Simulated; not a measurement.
**Li3Ni under changes of volume**

One of the cells (13.745 Å³/atom); the others are scaled copies at fixed shape and fractional positions:

```
Ni Li
1.0
    -1.90491    1.90491    3.78796
     1.90491   -1.90491    3.78796
     1.90491    1.90491   -3.78796
Ni Li
1 3
Direct
  0.00000 0.00000 0.00000
  0.50000 0.50000 0.00000
  0.25000 0.75000 0.50000
  0.75000 0.25000 0.50000
```

The cell comes from a database or a generator and needn't be the stable form of this composition.

| Property | Result |
| --- | --- |
| Program | unnamed code |
| Functional | PBE |
| Potentials or basis | built-in PAW |
| Cutoff | 420 eV (not typed: the program's choice for these potentials) |
| k mesh | 10 × 10 × 10 |
| Occupations | fermi-dirac, width 0.05 eV |
| Spin | collinear spin, ferromagnetic start |
| Starting moments | [1.0, 0.0, 0.0, 0.0] μB |

| volume (Å³/atom) | energy over the lowest point (meV/atom) | pressure (GPa) |
| --- | --- | --- |
| 12.921 | 6.83 | 2.6 |
| 13.195 | 3.19 | 1.7 |
| 13.470 | 0.96 | 0.9 |
| 13.745 | 0.00 | 0.2 |
| 14.020 | 0.21 | -0.4 |
| 14.295 | ? | ? |
| 14.570 | 3.70 | -1.5 |

Question: What does the run at 14.295 Å³/atom give?

Answer: Energy over the lowest point 1.47 meV/atom; pressure -1.0 GPa.

Worked out: A Birch-Murnaghan fit of order 3 (a polynomial in V^(-2/3)) to the other rows has its minimum at 13.83 Å³/atom with B0 = V·E''(V) = 33 GPa and B' = 3.9 at fixed shape and positions, which overstates the stiffness. It gives 1.48 meV/atom at 14.295 Å³/atom, against the run's 1.47, and -dE/dV = -1.0 GPa, against -1.0.

Energies are extrapolated to zero smearing.

Caveats: the starting moments weren't kept.

Run times: 7 timed runs behind this (PBE single point; inputs of 4 atoms) took 9.3 to 12 s of wall time each (median 9.9 s), on 2 threads of Arm Neoverse V1. Launch command: `dft run input.yaml --threads 2 --pin off --max-ram 5120MiB --backend cpu --events-out ev --progress --plain --runs-dir out`. The hosts were shared with other jobs. The program was a development build.
